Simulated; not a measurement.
**YPO₄: relaxed-ion elastic tensor**

These are results of DFT PBEsol, scalar-relativistic, plane waves, PAW, not measurements. Settings: 420 eV plane-wave cutoff, Γ-centred 6×6×6 mesh, fixed occupations. No spin polarisation.

The cell, relaxed at this level:
```xyz
12
Lattice="-3.4455 3.4455 3.0006 3.4455 -3.4455 3.0006 3.4455 3.4455 -3.0006" Properties=species:S:1:pos:R:3 pbc="T T T"
Y     0.0000    3.4455    1.5003
Y     0.0000    0.0000    0.0000
P     0.0000    0.0000    3.0006
P     3.4455    0.0000    1.5003
O     3.4455    2.2365   -0.9676
O     4.6545    0.0000    0.5328
O     0.0000    1.2090    2.0331
O     2.2365    0.0000    0.5328
O     3.4455    1.2090    2.4679
O     1.2090    0.0000    3.9682
O     3.4455   -1.2090    2.4679
O     2.2365    3.4455    0.9676
```

Question: Give the relaxed-ion elastic constants (GPa, Voigt order xx yy zz yz xz xy, on the axes of the cell above).

Answer:
```
268.0  31.9  98.2   0.0   0.0   0.0
 31.9 268.0  98.2   0.0   0.0   0.0
 98.1  98.1 365.4   0.0   0.0   0.0
  0.0   0.0   0.0  73.4   0.0   0.0
  0.0   0.0   0.0   0.0  73.4   0.0
  0.0   0.0   0.0   0.0   0.0  17.6
```

Question: Is the crystal stable against homogeneous strain?

Answer: Yes: the least eigenvalue of the tensor is 17.6 GPa.

Question: And the moduli of a polycrystal (Hill averages)?

Answer: B = 146 GPa, G = 63 GPa, E = 166 GPa, ν = 0.31.

Cost: 1 run of about 7.9 core-minutes, on Intel Xeon 6975P-C (Granite Rapids) (shared hosts).